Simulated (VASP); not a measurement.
# CsH (Fm-3m) in VASP: settings compared

Aim: see how the results for CsH move with the level of theory and the settings. Levels: PBEsol, LDA, r2SCAN. Tasks: G0W0 quasiparticle levels, dielectric tensor, equation of state.

Program: VASP 6.6.1. These are calculated values, not measurements. Logs are shortened: lines on timing, memory, paths and dates and some standing lists are left out, and cuts for length are marked.

## 1. Starting point

It takes space group Fm-3m (No. 225, cubic). The conventional cell has a = 6.376 Å, b = 6.376 Å, c = 6.376 Å, α = 90.00°, β = 90.00°, γ = 90.00°. Cs (site symmetry m-3m) has 6 H at 3.19 Å as nearest neighbours. H (site symmetry m-3m) is surrounded by 6 Cs at 3.19 Å.

## 2. G0W0 quasiparticle levels, PBEsol

File POSCAR:

```
CsH
1.0
    0.0000000000      3.1880000000      3.1880000000
    3.1880000000      0.0000000000      3.1880000000
    3.1880000000      3.1880000000      0.0000000000
Cs H
1 1
Direct
    0.0000000000      0.0000000000      0.0000000000
    0.5000000000      0.5000000000      0.5000000000
```

File INCAR.step1:

```
PREC     = Accurate       # precision mode
ENCUT    = 450            # plane-wave cutoff, eV
EDIFF    = 1E-8           # SCF threshold, eV
ISMEAR   = 0              # smearing method
SIGMA    = 0.01           # smearing width, eV
LREAL    = F              # projectors in reciprocal space
LASPH    = T              # aspherical terms in the spheres
NELM     = 80             # most SCF steps
ALGO     = Normal         # electronic algorithm
LWAVE    = T              # write WAVECAR
LCHARG   = F              # write CHGCAR
GGA      = PS             # functional
```

File INCAR.step2:

```
PREC     = Accurate       # precision mode
ENCUT    = 450            # plane-wave cutoff, eV
EDIFF    = 1E-8           # SCF threshold, eV
ISMEAR   = 0              # smearing method
SIGMA    = 0.01           # smearing width, eV
LREAL    = F              # projectors in reciprocal space
LASPH    = T              # aspherical terms in the spheres
NELM     = 1              # most SCF steps
ALGO     = Exact          # electronic algorithm
LWAVE    = T              # write WAVECAR
LCHARG   = F              # write CHGCAR
GGA      = PS             # functional
NBANDS   = 198            # bands
LOPTICS  = T              # frequency-dependent dielectric function
ISTART   = 1
```

File INCAR.step3:

```
PREC     = Accurate       # precision mode
ENCUT    = 450            # plane-wave cutoff, eV
EDIFF    = 1E-8           # SCF threshold, eV
ISMEAR   = 0              # smearing method
SIGMA    = 0.01           # smearing width, eV
LREAL    = F              # projectors in reciprocal space
LASPH    = T              # aspherical terms in the spheres
ALGO     = EVGW0          # electronic algorithm
LWAVE    = T              # write WAVECAR
LCHARG   = F              # write CHGCAR
GGA      = PS             # functional
NELMGW   = 1            
NBANDS   = 198            # bands
ENCUTGW  = 120            # cutoff of the response function
NOMEGA   = 64             # frequency points
PRECFOCK = Fast         
ISTART   = 1            
NBANDSGW = 13
```

File INCAR.step4:

```
PREC     = Accurate       # precision mode
ENCUT    = 450            # plane-wave cutoff, eV
EDIFF    = 1E-8           # SCF threshold, eV
ISMEAR   = 0              # smearing method
SIGMA    = 0.01           # smearing width, eV
LREAL    = F              # projectors in reciprocal space
LASPH    = T              # aspherical terms in the spheres
ALGO     = BSE            # electronic algorithm
LWAVE    = F              # write WAVECAR
LCHARG   = F              # write CHGCAR
GGA      = PS             # functional
NBANDS   = 198            # bands
ENCUTGW  = 120            # cutoff of the response function
NBANDSO  = 4            
NBANDSV  = 6            
ANTIRES  = 0            
OMEGAMAX = 20           
PRECFOCK = Fast         
ISTART   = 1            
NBSEEIG  = 10
```

File KPOINTS:

```
regular mesh
0
Gamma
  4 4 4
```

Potentials or basis: VASP PAW PBE potentials, release 64 (Cs_sv_GW, H_GW).

The run is started by

```sh
$ cat potpaw_PBE.64/Cs_sv_GW/POTCAR potpaw_PBE.64/H_GW/POTCAR > POTCAR
$ cp INCAR.step1 INCAR
$ mpirun -np 1 vasp_std > vasp.out
$ cp INCAR.step2 INCAR
$ mpirun -np 1 vasp_std > vasp.out
$ cp INCAR.step3 INCAR
$ mpirun -np 1 vasp_std > vasp.out
$ cp INCAR.step4 INCAR
$ mpirun -np 1 vasp_std > vasp.out
```

OUTCAR:

```text
PREC = Accurate
   ENCUT = 450
   EDIFF = 1E-8
   ISMEAR = 0
   LREAL = F
   LASPH = T
   GGA = PS
   ENCUTGW = 120
   PRECFOCK = Fast
   ISTART = 1

 ion  position               nearest neighbor table
   1  0.000  0.000  0.000-
   2  0.500  0.500  0.500-

  LATTYP: Found a face centered cubic cell.
 ALAT       =     6.3760000000

  Lattice vectors:

 A1 = (   0.0000000000,   3.1880000000,   3.1880000000)
 A2 = (   3.1880000000,   0.0000000000,   3.1880000000)
 A3 = (   3.1880000000,   3.1880000000,   0.0000000000)

Analysis of symmetry for initial positions (statically):
=====================================================================
 Subroutine PRICEL returns:
 Original cell was already a primitive cell.

 Routine SETGRP: Setting up the symmetry group for a
 face centered cubic supercell.

 Subroutine GETGRP returns: Found 48 space group operations
 (whereof 48 operations were pure point group operations)
 out of a pool of 48 trial point group operations.

The static configuration has the point symmetry O_h .

Analysis of symmetry for dynamics (positions and initial velocities):
=====================================================================
 Subroutine PRICEL returns:
 Original cell was already a primitive cell.

 Routine SETGRP: Setting up the symmetry group for a
 face centered cubic supercell.

 Subroutine GETGRP returns: Found 48 space group operations
 (whereof 48 operations were pure point group operations)
 out of a pool of 48 trial point group operations.

The dynamic configuration has the point symmetry O_h .

 Subroutine INISYM returns: Found 48 space group operations
 (whereof 48 operations are pure point group operations),
 and found     1 'primitive' translations

----------------------------------------------------------------------------------------

                                     Primitive cell

  volume of cell :      64.8015

  direct lattice vectors                    reciprocal lattice vectors
     0.000000000  3.188000000  3.188000000    -0.156838143  0.156838143  0.156838143
     3.188000000  0.000000000  3.188000000     0.156838143 -0.156838143  0.156838143
     3.188000000  3.188000000  0.000000000     0.156838143  0.156838143 -0.156838143

  length of vectors
     4.508512837  4.508512837  4.508512837     0.271651632  0.271651632  0.271651632

  position of ions in fractional coordinates (direct lattice)
     0.000000000  0.000000000  0.000000000
     0.500000000  0.500000000  0.500000000

  ion indices of the primitive-cell ions
   primitive index   ion index
                 1           1
                 2           2

----------------------------------------------------------------------------------------

 KPOINTS: regular mesh

Automatic generation of k-mesh.
 Grid dimensions read from file:
 generate k-points for:    4    4    4

 Generating k-lattice:

  Cartesian coordinates                     Fractional coordinates (reciprocal lattice)
    -0.039209536  0.039209536  0.039209536     0.250000000  0.000000000  0.000000000
     0.039209536 -0.039209536  0.039209536     0.000000000  0.250000000  0.000000000
     0.039209536  0.039209536 -0.039209536     0.000000000  0.000000000  0.250000000

  Length of vectors
     0.067912908  0.067912908  0.067912908

  Shift w.r.t. Gamma in fractional coordinates (k-lattice)
     0.000000000  0.000000000  0.000000000

 Subroutine IBZKPT returns following result:
 ===========================================

 Found      8 irreducible k-points:

 Following reciprocal coordinates:
            Coordinates               Weight
  0.000000  0.000000  0.000000      1.000000
  0.250000  0.000000  0.000000      8.000000
  0.500000  0.000000  0.000000      4.000000
  0.250000  0.250000  0.000000      6.000000
  0.500000  0.250000  0.000000     24.000000
 -0.250000  0.250000  0.000000     12.000000
  0.500000  0.500000  0.000000      3.000000
 -0.250000  0.500000  0.250000      6.000000
   k-points           NKPTS =      8   k-points in BZ     NKDIM =     64   number of bands    NBANDS=    198
   number of dos      NEDOS =    301   number of ions     NIONS =      2
   total plane-waves  NPLWV =  32768
   dimension x,y,z NGX =    32 NGY =   32 NGZ =   32
   dimension x,y,z NGXF=    64 NGYF=   64 NGZF=   64
   ions per type =               1   1
   NGX,Y,Z   is equivalent  to a cutoff of  11.80, 11.80, 11.80 a.u.
   NGXF,Y,Z  is equivalent  to a cutoff of  23.60, 23.60, 23.60 a.u.
 SYSTEM =  unknown system
   PREC   = accura    normal or accurate (medium, high low for compatibility)
   ISTART =      1    job   : 0-new  1-cont  2-samecut
   ICHARG =      0    charge: 1-file 2-atom 10-const
   ISPIN  =      1    spin polarized calculation?
   LNONCOLLINEAR =      F non collinear calculations
   LSORBIT =      F    spin-orbit coupling
   LASPH  =      T    aspherical Exc in radial PAW
   ENCUT  =  450.0 eV  33.07 Ry    5.75 a.u.   7.80  7.80  7.80*2*pi/ulx,y,z
   NELM   =     60;   NELMIN=  2; NELMDL=  0     # of ELM steps
   EDIFF  = 0.1E-07   stopping-criterion for ELM
   LREAL  =      F    real-space projection
   EDIFFG = 0.1E-06   stopping-criterion for IOM
   NSW    =      0    number of steps for IOM
   IBRION =     -1    ionic relax: 0-MD 1-quasi-New 2-CG
   NFREE  =      0    steps in history (QN), initial steepest desc. (CG)
   ISIF   =      0    stress and relaxation
   ISYM   =      3    0-nonsym 1-usesym 2-fastsym
   POTIM  = 0.5000    time-step for ionic-motion
   TEBEG  =    0.0;   TEEND  =   0.0 temperature during run
   PSTRESS=    0.0 pullay stress
   NELECT =      10.0000    total number of electrons
   NUPDOWN=      -1.0000    fix difference up-down
   EMIN   =  10.00;   EMAX   =-10.00  energy-range for DOS
   EFERMI =   0.00;   METHOD = LEGACY
   ISMEAR =     0;   SIGMA  =   0.01  broadening in eV -4-tet -1-fermi 0-gaus
   EFERMI_NEDOS =   21; number of points for ismear=-14 and -15
   IALGO  =     38    algorithm
   IMIX   =      4    mixing-type and parameters
     AMIX     =   0.40;   BMIX     =  1.00
     AMIX_MAG =   1.60;   BMIX_MAG =  1.00
  volume/ion in A,a.u.               =      32.40       218.65
  Fermi-wavevector in a.u.,A,eV,Ry     =   0.878105  1.659378 10.491026  0.771069
  Thomas-Fermi vector in A             =   1.998146
   LORBIT       =      0    0 simple, 1 ext, 2 COOP (PROOUT), +10 PAW based schemes
   GGA     = PS    functional components
   LHFCALC =     T    Hartree Fock is set to
   PRECFOCK=fast      Normal, Fast or Accurate (Low or Medium for compatibility)
   ENCUT4O =  -1.0   cutoff for four orbital integrals eV
   NKREDX  =     1    reduce k-point grid by
   NKREDY  =     1    reduce k-point grid by
   NKREDZ  =     1    reduce k-point grid by
   AEXX    =    1.0000 exact exchange contribution
   HFSCREEN=    0.0000 screening length (either q_TF or 0.3 A-1)
   HFSCREENC=   0.0000 screening length for correlation (either q_TF or 0.3 A-1)
   ENCUTFOCK=  -1.0 apply spherical cutoff to Coloumb kernel
   IVDW    =     0    specifies the selected vdW correction
   LEPSILON=     F    determine dielectric tensor
   LRPA    =     F    only Hartree local field effects (RPA)
   LRPAFORCE           =     F    calculate RPA forces
   ENCUTGW             = 120.0    cutoff for response function in eV
   ENCUTGWSOFT         =  96.0    soft cutoff for Coulomb kernel in GW response function in eV
   ENCUTLF             =  -1.0    cutoff for local field effects
   NELMGW              =     1    number of iterations in solving QP/BSE equation
   NELMHF              =     1    number of iterations in the inner HF iteration
   NKREDLFX            =     1    NKREDLFY  =   1   NKREDLFZ  =   1
 non-spin polarized calculation
 Gauss-broadening in eV      SIGMA  =   0.01
  energy-cutoff  :      450.00
  volume of cell :       64.80
 maximum number of plane-waves:      1424
  NGX = 18; NGY = 18; NGZ = 18
   NGX = 15   NGY = 15   NGZ = 15
 maximum number of plane-waves:       202
 NGX is ok and might be reduce to    18

 BSE (scaLAPACK) attempting allocation of   0.035 Gbyte  rank=   1489

=======================================================================
```

Run time: 6 min. Hardware: 1 thread of Intel Xeon Platinum 8259CL at 2.50GHz (Skylake/Cascade Lake), shared host; peak memory 0.63 GiB.

Results:

| Quantity | Value |
| --- | --- |
| Band gap on the k mesh, mean-field level | 2.14 eV, direct |
| Quasiparticle gap | 4.18 eV |
| Least direct quasiparticle gap | 4.18 eV |

Dielectric function (mean over the directions given):
```
energy (eV)  real part  imaginary part
       0.32       3.12            0.01
       0.96       3.19            0.02
       1.60       3.35            0.04
       2.32       3.79            0.10
       2.96       5.27            0.65
       3.68       2.33            0.58
       4.32       6.13            1.71
       5.04       1.15            0.94
       5.69       3.89            0.97
       6.41       0.23            2.04
       7.05       1.00            7.15
       7.69       0.79            0.71
       8.41       1.38            0.41
       9.05       1.00            0.51
       9.77       1.55            0.15
      10.41       1.98            0.45
      11.13       2.14            0.58
      11.77       1.11            0.73
      12.49      -1.56            1.92
      13.13       0.52            0.56
      13.77       1.86            0.50
      14.49       0.90            2.17
      15.14      -0.75            1.84
      15.86       0.19            1.52
      16.50       1.47            1.92
      17.22      -0.53            0.64
      17.86      -0.14            0.37
      18.58       1.31            1.26
      19.22      -1.91            1.04
      19.94      -0.32            0.08
```

Lowest excitation energies (eV) and strengths:
```tsv
energy	strength
3.290	7.97
3.290	7.97
3.290	7.97
3.338	0
4.559	11.9
4.559	11.9
4.559	11.9
4.708	0
4.708	0
4.708	0
```

Caveat: the k mesh is coarse (spacing up to 0.43 Å⁻¹), so the values aren't converged; bands, screening cutoff and mesh are small and nothing is extrapolated, so the quasiparticle values aren't converged; spectra need much finer meshes, so this one isn't converged; spin-orbit coupling is left out, which moves the levels of the heavy elements. A k mesh can miss the band edges.

(Continued in part 2 of 2.)
